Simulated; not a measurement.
# GdPd3 (Pm-3m): a series of runs

Runs on GdPd3. Level: PBEsol. Tasks: relaxation of cell and atoms.

All numbers are computed with an electronic-structure code; they aren't measurements. Logs are shortened: lines on timing, memory, paths and dates and some standing lists are left out, and cuts for length are marked.

**1. Starting point**

The structure is cubic, space group Pm-3m (No. 221). The conventional cell has a = 4.080 Å, b = 4.080 Å, c = 4.080 Å, α = 90.00°, β = 90.00°, γ = 90.00°. Gd (site symmetry m-3m) is surrounded by 12 Pd at 2.88 Å. Pd (site symmetry 4/mmm) is surrounded by 4 Gd at 2.88 Å and 8 Pd at 2.88 Å.

**2. Relaxation of cell and atoms, PBEsol, collinear spin, ferromagnetic start**

input.yaml reads:

```yaml
crystal:
  lattice:
    - [4.08, 0.0, 0.0]
    - [0.0, 4.08, 0.0]
    - [0.0, 0.0, 4.08]
  atoms:
    - { symbol: Gd, position: [0.0, 0.0, 0.0], spin: 7.0 }
    - { symbol: Pd, position: [0.5, 0.5, 0.0] }
    - { symbol: Pd, position: [0.5, 0.0, 0.5] }
    - { symbol: Pd, position: [0.0, 0.5, 0.5] }
hamiltonian:
  xc: pbesol
  pseudopotentials: { kind: paw }
magnetization:
  spin_polarized: true
kpoints:
  mp_grid: { grid: [7, 7, 7] }
scf:
  occupations: { method: fermi_dirac, width: 0.05 }
output:
  forces: true
  stress: true
  eigenvalues: true
relax:
  f_tol: 0.01
  max_steps: 40
  cell: { stress_tol: 0.05 }
```

Potentials or basis: built-in PAW.

Launch:

```sh
> dft run input.yaml --threads 2 --pin off --max-ram 5632MiB --backend cpu --events-out ev --progress --plain --runs-dir out
```

Standard output:

```text
Warning: RAYON_NUM_THREADS=2 ignored (pool sized by the plan → 2); use --threads N
Engine: dft, aarch64-unknown-linux-gnu
Pseudopotentials: kind: paw
Pseudopotential: Gd, paw, valence charge 18, recommended cutoff 420 eV (normal), Gd.paw
Pseudopotential: Pd, paw, valence charge 18, recommended cutoff 420 eV (normal), Pd.paw
Functional definition: PBEsol
  exchange = pbesol_x
  correlation = pbesol_c
Crystal: 4 atoms, lattice volume = 67.917 Å³
Basis set: ecut = 420 eV, 1357 PW (Γ), exchange–correlation on 60×60×60 points (8 copies of the dense FFT grid, shifted against one another)
Bands: 48, of which v1, the nominal top of the filled ones, is band 36 counted from 1 (35 counted from 0)
Symmetry: 48 space group operations
Space group: Pm-3m (ITA 221), of the structure as read, at distance tolerance 4.1e-5 Å
Magnetic group: BNS 221.92 (UNI 1594), of the structure as read, at distance tolerance 4.1e-5 Å
k-points: 20 of 343
Non-local potential: Gd, projectors of the file, l = 0: 3, l = 1: 2, l = 2: 2, l = 3: 3
Non-local potential: Pd, projectors of the file, l = 0: 2, l = 1: 2, l = 2: 2, l = 3: 1
PAW form: soft (Blöchl's): semilocal exchange-correlation on the pseudo side does not see the compensation charge
PAW frozen core: Gd, regenerated for the run's functional, and the local potential with it (the file was generated under x = pbe(κ = 0.804, μ = 0.2195149727645171), c = pbe(β = 0.06672455060314922))
PAW frozen core: Pd, regenerated for the run's functional, and the local potential with it (the file was generated under x = pbe(κ = 0.804, μ = 0.2195149727645171), c = pbe(β = 0.06672455060314922))
PAW one-centre angular grid: Gd, 590 points (default); XC on 64 Gauss nodes
PAW one-centre angular grid: Pd, 590 points (default); XC on 64 Gauss nodes
Initial density: superposition of atomic densities (chi_scale 0.1, normalization cell, long waves kept (reshape's long-wave potential 0.00 eV rms))
Starting moments: Σ|m| = 7 μB on 1 of 4 sites
Initial wavefunctions: pseudopotential atomic-orbital guess
Functional: x = pbesol(κ = 0.804, μ = 0.12345679012345678), c = pbesol(β = 0.046)
SCF iter   1: F=—  HF=-29970.009738 eV  |F-HF|=—  |Δ(HF+E_count)|=         —  Δρ=1.79e-1 (↑1.79e-1 ↓1.78e-1)  dr2=1.45e2  dr2_m=2.01e-2  M=7.090 μB ∫|m|=7.150 μB  β_m=0.30  ethr=3.10e-3  ⟨swp⟩=6.3  Hψ=6712  notcnv=0
Mixer restart at iter 1: flushing history
preconditioner: auto → Kerker (q_TF=auto, 2.755 Å⁻¹)  [metal: Δε(μ)=0.016 eV  Ē_g=8.585 eV  σ=0.050 eV  W_gap=0.08  n_scr=26 (ndim 8)  ℏωp=30.6 eV  f_vac=0.000  D(μ)=3.36/eV (n_scr^D=26)]
spin=Collinear: Kerker preconditioning applied to the charge; magnetization (m = ρ↑ − ρ↓) channel mixes plain (no charge-response kernel on spin).
SCF iter   2: F=—  HF=-29952.703043 eV  |F-HF|=—  |Δ(HF+E_count)|=    1.73e1  Δρ=5.12e-2 (↑4.77e-2 ↓5.12e-2)  dr2=1.12e1  dr2_m=3.09e-2  M=7.028 μB ∫|m|=7.028 μB  β_m=0.35  ethr=3.10e-3  ⟨swp⟩=3.9  Hψ=4563  notcnv=0  defer=38
SCF iter   3: F=—  HF=-29951.017561 eV  |F-HF|=—  |Δ(HF+E_count)|=    1.69e0  Δρ=2.07e-2 (↑1.90e-2 ↓2.07e-2)  dr2=7.98e-1  dr2_m=4.91e-2  M=6.992 μB ∫|m|=6.993 μB  β_m=0.44  ethr=3.10e-3  ⟨swp⟩=2.3  Hψ=3443  notcnv=0  defer=91
SCF iter   4: F=—  HF=-29951.059261 eV  |F-HF|=—  |Δ(HF+E_count)|=   4.17e-2  Δρ=1.36e-2 (↑9.13e-3 ↓1.36e-2)  dr2=1.79e-1  dr2_m=3.11e-2  M=7.006 μB ∫|m|=7.008 μB  β_m=0.65  ethr=1.11e-3  ⟨swp⟩=2.4  Hψ=3033  notcnv=0  defer=92
SCF iter   5: F=—  HF=-29951.297729 eV  |F-HF|=—  |Δ(HF+E_count)|=   2.38e-1  Δρ=7.66e-3 (↑1.76e-3 ↓7.66e-3)  dr2=5.95e-2  dr2_m=8.46e-3  M=7.034 μB ∫|m|=7.036 μB  β_m=0.82  ethr=2.49e-4  ⟨swp⟩=2.6  Hψ=3832  notcnv=0  defer=92
SCF iter   6: F=—  HF=-29951.330321 eV  |F-HF|=—  |Δ(HF+E_count)|=   3.26e-2  Δρ=1.65e-3 (↑1.30e-3 ↓1.65e-3)  dr2=8.65e-3  dr2_m=6.00e-5  M=7.046 μB ∫|m|=7.059 μB  β_m=0.81  ethr=8.26e-5  ⟨swp⟩=2.1  Hψ=3284  notcnv=0  defer=92
SCF iter   7: F=—  HF=-29951.329611 eV  |F-HF|=—  |Δ(HF+E_count)|=   7.10e-4  Δρ=6.04e-4 (↑4.56e-4 ↓6.04e-4)  dr2=1.66e-3  dr2_m=1.81e-5  M=7.047 μB ∫|m|=7.058 μB  β_m=0.91  ethr=1.20e-5  ⟨swp⟩=2.0  Hψ=2778  notcnv=0  defer=90
SCF iter   8: F=—  HF=-29951.329279 eV  |F-HF|=—  |Δ(HF+E_count)|=   3.32e-4  Δρ=2.40e-4 (↑2.40e-4 ↓1.92e-4)  dr2=1.35e-4  dr2_m=9.54e-7  M=7.047 μB ∫|m|=7.058 μB  β_m=0.95  ethr=2.30e-6  ⟨swp⟩=2.0  Hψ=2452  notcnv=0  defer=90
SCF iter   9: F=—  HF=-29951.329233 eV  |F-HF|=—  |Δ(HF+E_count)|=   4.58e-5  Δρ=6.96e-5 (↑5.09e-5 ↓6.96e-5)  dr2=1.57e-5  dr2_m=1.02e-7  M=7.047 μB ∫|m|=7.057 μB  β_m=0.98  ethr=1.87e-7  ⟨swp⟩=1.9  Hψ=2393  notcnv=0  defer=90
SCF iter  10: F=—  HF=-29951.329231 eV  |F-HF|=—  |Δ(HF+E_count)|=   1.59e-6  Δρ=2.19e-5 (↑1.08e-5 ↓2.19e-5)  dr2=8.65e-7  dr2_m=2.32e-8  M=7.047 μB ∫|m|=7.058 μB  β_m=0.87  ethr=2.18e-8  ⟨swp⟩=2.0  Hψ=2851  notcnv=0  defer=90
SCF iter  11: F=—  HF=-29951.329231 eV  |F-HF|=—  |Δ(HF+E_count)|=   3.33e-8  Δρ=4.53e-6 (↑4.53e-6 ↓4.32e-6)  dr2=2.91e-8  dr2_m=3.12e-9  M=7.047 μB ∫|m|=7.057 μB  β_m=0.87  ethr=1.20e-9  ⟨swp⟩=2.0  Hψ=3106  notcnv=0  defer=90
[... 46 lines left out ...]
SCF 4 converged in 4 iterations: F = -29951.330221 eV  dr2 = 1.04e-11
relax step   4: F+E_penalty+E_count = -29951.33022148 eV  Δ(F+E_penalty+E_count) = +1.057e-4 eV  max|allowed force component| = 3.221e-29 eV/Å  Δτ_max = 0.0000 Å  P = -0.014 GPa  Ω = 67.538 Å³  stress off target by 1.40e-2 GPa  SCF on the basis re-selected at this cell (its energy is not comparable with the rows above)  (4 SCF iters)
basis re-selected at this cell: Δ(F+E_penalty+E_count) = +1.057e-4 eV, ΔP = +0.001 GPa vs the last step (what re-selecting the basis moved, of the pressure what is left beyond the Pulay correction that the steps carried, after the strain that the cell walked since its last selection, with what the two solves' SCF thresholds leave and, on support functions, any second-order correction that the steps lacked; it is no measure of the basis error at this ecutwfc). This SCF's stress stands 1.40e-2 GPa from its target on what of the cell is left free (relax.cell.stress_tol is 5.00e-2 GPa) and its largest allowed force component is 3.22e-29 eV/Å (relax.f_tol is 1.00e-2 eV/Å): within both
SCF converged after 4 iterations
Magnetization: 7.0478 μB (39.5239 up, 32.4761 down)
Absolute magnetization: 7.0602 μB (∫|ρ↑−ρ↓|, with the PAW one-centre terms)
Spin contamination: 0.0269 ħ² per cell (⟨S²⟩ above its minimum at these occupations)
Per-site moments (μB) at R_I (Å): [(6.922368121775084, 1.18783962675916), (0.007654897029902879, 1.18783962675916), (0.007654897029901188, 1.18783962675916), (0.007654897029902099, 1.18783962675916)]
Free energy (F): -29951.330221 eV
Harris-Foulkes:  -29951.330221 eV  (|F-HF|=0.00e0)
Internal energy: -29951.320711 eV  (E = F + TS)
E sigma→0 (E₀):  -29951.325466 eV
Entropy (-TS):   -0.009511 eV (-2.378 meV/atom)
Fermi energy:    18.892952 eV
--- Per-component energies (eV) ---
  E_band       = -357.259995
  E_kinetic    = 1954.316066
  E_local      = -7148.251618  (includes V_loc(G=0)·N_el)
  E_nonlocal   = 949.971158
  E_hartree    = 2938.356807
  E_xc         = -738.194462
  E_vxc        = -890.567859  (∫ρ·V_xc dr)
  E_paw        = -17403.890313  (= ΣΔE_a)
  E_vpaw       = -1099.441573  (= ΣTr[D̂ρ^β])
  E_aug_tail   = 0.000531  (compensation charges beyond the density's cutoff)
  E_ewald      = -10505.197623
  E_core_change = 1.568743  (= ΣΔE_core)
  E_smearing   = -0.009511  (= −TS)
  E_closure    = 0.000000  (closes the sum)
  Σ components = -29951.330221   (vs F -29951.330221, Δ=0.00e0)
--- Forces (eV/Å), atoms counted from 1 ---
  atom   1  Gd    -0.00000000    -0.00000000    -0.00000000
  atom   2  Pd     0.00000000    -0.00000000     0.00000000
  atom   3  Pd    -0.00000000    -0.00000000    -0.00000000
  atom   4  Pd    -0.00000000     0.00000000     0.00000000
  max |Σ_I F_I| component: 3.10e-29 eV/Å
--- Stress (GPa, compression-positive) ---
       -0.014027      -0.000000       0.000000
       -0.000000      -0.014027      -0.000000
        0.000000      -0.000000      -0.014027
  P = ⅓ Tr σ = -0.0140 GPa (-0.140 kbar)
--- Band table (eV; the first three rows and the last of 40) ---
  k-point 0 ↑: bands = ["-65.0596", "-65.0299", "-65.0299", "-30.9073", "-30.9073", "-30.9073", "-30.8443", "-30.8443", "-30.8443", "-30.6647", "-30.6647", "-30.6647", "-25.1663", "-2.6481", "-2.6481", "-2.6481", "12.4165", "13.8500", "13.8500", "14.2789", "14.3664", "14.3664", "14.3664", "15.3077", "15.3077", "15.3077", "15.3211", "15.3211", "15.3211", "15.3308", "16.4685", "16.4685", "16.4685", "17.7900", "17.7900", "18.3107", "18.7723", "18.7723", "18.7723", "22.4648", "22.4648", "22.6486", "22.6486", "22.6486", "25.0476", "25.0476", "25.0476", "29.6889"]
  k-point 1 ↑: bands = ["-65.0583", "-65.0312", "-65.0299", "-30.9031", "-30.9031", "-30.9023", "-30.8456", "-30.8456", "-30.8446", "-30.6712", "-30.6675", "-30.6675", "-25.1638", "-2.6855", "-2.6521", "-2.6521", "12.6810", "13.9957", "14.0094", "14.4009", "14.4305", "14.5046", "14.5046", "15.2916", "15.2916", "15.2996", "15.3288", "15.3288", "15.3365", "15.3411", "16.3729", "16.5760", "16.5760", "17.6726", "17.8180", "18.1838", "18.3907", "18.3907", "18.7727", "21.0056", "22.3165", "22.3950", "22.3950", "23.3568", "24.9824", "25.3443", "25.3443", "28.6439"]
  k-point 2 ↑: bands = ["-65.0548", "-65.0347", "-65.0299", "-30.8925", "-30.8925", "-30.8900", "-30.8498", "-30.8498", "-30.8454", "-30.6868", "-30.6739", "-30.6739", "-25.1581", "-2.7682", "-2.6609", "-2.6609", "13.4013", "14.3323", "14.4358", "14.5941", "14.6966", "14.8745", "14.8745", "15.2631", "15.2631", "15.2755", "15.3794", "15.3794", "15.3854", "15.4032", "16.1175", "16.8147", "16.8147", "17.3807", "17.5813", "17.5813", "17.7797", "17.9306", "18.7736", "19.1970", "21.6579", "21.6579", "21.9645", "23.4499", "24.8466", "26.3922", "26.3922", "27.5729"]
  k-point 19 ↓: bands = ["-65.0383", "-65.0368", "-65.0368", "-30.9297", "-30.9282", "-30.9282", "-30.8374", "-30.7859", "-30.7859", "-30.7848", "-30.6304", "-30.6304", "-22.1226", "-0.6108", "-0.5987", "-0.5987", "14.2075", "14.2753", "14.2753", "14.6844", "15.9207", "15.9207", "16.0577", "16.5541", "16.6960", "16.6960", "16.8407", "16.8407", "18.1589", "18.1589", "18.4528", "18.6262", "20.2314", "20.3511", "20.3511", "20.4601", "20.4770", "20.4770", "20.6679", "21.1233", "21.4295", "21.4295", "21.8474", "21.8474", "22.6847", "25.8344", "25.8344", "29.7628"]
--- Relaxed structure (3 steps of the walk, 2 accepted, 1 SCFs on fresh bases) ---
  F+E_penalty+E_count = -29951.33022148 eV   max|allowed force component| = 3.221e-29 eV/Å   (the final SCF, on the basis selected at the relaxed cell)
  cell:  # Å, volume = 67.5377 Å³
    - [4.072385236574544, 1.2037062152420224e-34, 0.0]
    - [1.5246945393065616e-34, 4.072385236574544, -8.024708101613482e-36]
    - [3.209883240645393e-35, -8.024708101613482e-36, 4.072385236574544]
  atoms:
    - { symbol: Gd, position: [-5.221149781387944e-47, -8.944153801092836e-49, -2.45964229530053e-48] }
    - { symbol: Pd, position: [0.5, 0.5, 2.906965717814024e-48] }
    - { symbol: Pd, position: [0.5, 8.95042082292124e-49, 0.5] }
    - { symbol: Pd, position: [-1.28600074026086e-47, 0.5, 0.5] }
```

It took 21 s on 2 threads of Arm Neoverse V1, shared host; peak memory 0.43 GiB.

Results:

- Free energy: -29951.3302 eV
- Relaxed volume: 16.88 Å³/atom
- Relaxed cell: a = 4.072 Å, b = 4.072 Å, c = 4.072 Å, α = 90.00°, β = 90.00°, γ = 90.00°
- Space group after relaxing (to 0.05 Å): Pm-3m (No. 221)
- Energy gained by relaxing: 0.2 meV/atom
- Ionic steps: 3
- Pressure after relaxing: 0.0 GPa
- Band gap on the k mesh: none (metal or under the smearing width)
- Net moment: 7.05 μB per cell
- Absolute moment: 7.06 μB per cell
- Site moments: Gd +6.92; Pd +0.01 μB

Step by step:
```
step  energy change (eV)  largest force (eV/Å)  volume (Å³)
   1              0.0000                0.0000        67.92
   2             -0.0011                0.0000        67.54
   3             -0.0010                0.0000        67.54
```

Final structure:
```
Gd Pd
1.0
     4.07239    0.00000    0.00000
     0.00000    4.07239    0.00000
     0.00000    0.00000    4.07239
Gd Pd
1 3
Cartesian
  0.0000 0.0000 0.0000
  2.0362 2.0362 0.0000
  2.0362 0.0000 2.0362
  0.0000 2.0362 2.0362
```

Caveat: the plane-wave basis is chosen anew once the cell has moved, so the energies of steps on either side of that aren't comparable; spin-orbit coupling is left out, which moves the levels of the heavy elements; without U or exact exchange the f levels are misplaced, which can shift volumes; the PAW data sets come from PBE, with cores solved anew for the run's functional, which leaves a small shift of forces and pressure. The state reached can hang on the start; a lower one may exist.

**3. Relaxation of cell and atoms, PBEsol, collinear spin, ferromagnetic start, target pressure 2 GPa, at which the enthalpy is minimised**

Changes to input.yaml since step 2:

```diff
@@ -26,2 +26,2 @@
   max_steps: 40
-  cell: { stress_tol: 0.05 }
+  cell: { stress_tol: 0.05, p_target: 2.0 }
```

Potentials or basis: built-in PAW.

Launch:

```sh
> dft run input.yaml --threads 2 --pin off --max-ram 5632MiB --backend cpu --events-out ev --progress --plain --runs-dir out
```

Run time: 26 s. Hardware: 2 threads of Arm Neoverse V1, shared host; peak memory 0.42 GiB.

Results (log left out):

* Free energy: -29951.3246 eV
* Relaxed volume: 16.66 Å³/atom
* Relaxed cell: a = 4.054 Å, b = 4.054 Å, c = 4.054 Å, α = 90.00°, β = 90.00°, γ = 90.00°
* Space group after relaxing (to 0.05 Å): Pm-3m (No. 221)
* Energy change on relaxing (the enthalpy is what falls): +1.2 meV/atom
* Ionic steps: 4
* Pressure after relaxing: 2.0 GPa
* Band gap on the k mesh: none (metal or under the smearing width)
* Net moment: 7.05 μB per cell
* Absolute moment: 7.06 μB per cell
* Site moments: Gd +6.92; Pd +0.01 μB

The path:
```
step  energy change (eV)  largest force (eV/Å)  volume (Å³)
   1              0.0000                0.0000        67.92
   2              0.0032                0.0000        66.71
   3              0.0042                0.0000        66.63
   4              0.0046                0.0000        66.63
```

Final structure:
```cif
data_structure
_symmetry_space_group_name_H-M 'P 1'
_symmetry_Int_Tables_number 1
_cell_length_a 4.0540
_cell_length_b 4.0540
_cell_length_c 4.0540
_cell_angle_alpha 90.000
_cell_angle_beta 90.000
_cell_angle_gamma 90.000
_cell_volume 66.63
loop_
_atom_site_label
_atom_site_type_symbol
_atom_site_fract_x
_atom_site_fract_y
_atom_site_fract_z
_atom_site_occupancy
Gd1 Gd 0.00000 0.00000 0.00000 1
Pd1 Pd 0.50000 0.50000 0.00000 1
Pd2 Pd 0.50000 0.00000 0.50000 1
Pd3 Pd 0.00000 0.50000 0.50000 1
```

Levels at points of the mesh, in eV from the Fermi level:
Spin up:
| k point | band 36 | band 37 | band 38 | band 39 | band 40 | band 41 | band 42 | band 43 |
| --- | --- | --- | --- | --- | --- | --- | --- | --- |
| (0.00, 0.00, 0.00) | -0.58 | -0.11 | -0.11 | -0.11 | 3.62 | 3.62 | 3.80 | 3.80 |
Spin down:
| k point | band 28 | band 29 | band 30 | band 31 | band 32 | band 33 | band 34 | band 35 | band 36 | band 37 |
| --- | --- | --- | --- | --- | --- | --- | --- | --- | --- | --- |
| (0.00, 0.00, 0.00) | -1.10 | -0.58 | -0.11 | -0.11 | -0.11 | 1.46 | 1.46 | 1.46 | 1.50 | 1.50 |

Caveat: the plane-wave basis is chosen anew once the cell has moved, so the energies of steps on either side of that aren't comparable; spin-orbit coupling is left out, which moves the levels of the heavy elements; without U or exact exchange the f levels are misplaced, which can shift volumes; the PAW data sets come from PBE, with cores solved anew for the run's functional, which leaves a small shift of forces and pressure.

(Part 1 of 2 ends here.)
